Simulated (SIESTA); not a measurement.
The system is BeSe.

```
Se Be
1.0
     0.00000    2.53500    2.53500
     2.53500    0.00000    2.53500
     2.53500    2.53500    0.00000
Se Be
1 1
Cartesian
  3.8025 3.8025 3.8025
  0.0000 0.0000 0.0000
```

Base run:

```yaml
Program: SIESTA 5.4.2
Functional: BLYP
Potentials_or_basis: PseudoDojo 0.4 standard (PBE files)
Basis: DZP (energy shift 0.003 Ry; two zetas on semicore shells)
Grid_cutoff: 800 Ry
Energy_shift: 0.003 Ry
k_mesh: 9 × 9 × 9
Occupations: fermi-dirac, width 0.05 eV
Spin: no spin polarisation
```

Its results: band gap on the k mesh 3.21 eV, indirect (least direct gap 5.34 eV); pressure 7.2 GPa.

**Question.** The run is repeated on the same cell with these changes: functional from BLYP to vdW-DF-cx. What comes out?

**Answer.** Band gap on the k mesh 2.88 eV, indirect (least direct gap 5.12 eV); pressure 3.9 GPa.

Caveats: short orbitals over semicore shells can move pressures by several GPa; the potentials were made for another functional, which shifts forces and pressure; the basis of atomic orbitals isn't converged, which shifts pressures, moduli and gaps.

A k mesh can miss the band edges.

Wall time of the runs with 2 atoms in the input: BLYP band structure, 30 s; vdW-DF-cx band structure, 50 s. They ran on one thread of AMD EPYC 7R43 (Zen 3). Launch command: `siesta BeSe.fdf > BeSe.out 2>&1`. The times give a sense of scale, and aren't a controlled comparison. The hosts were shared with other jobs.
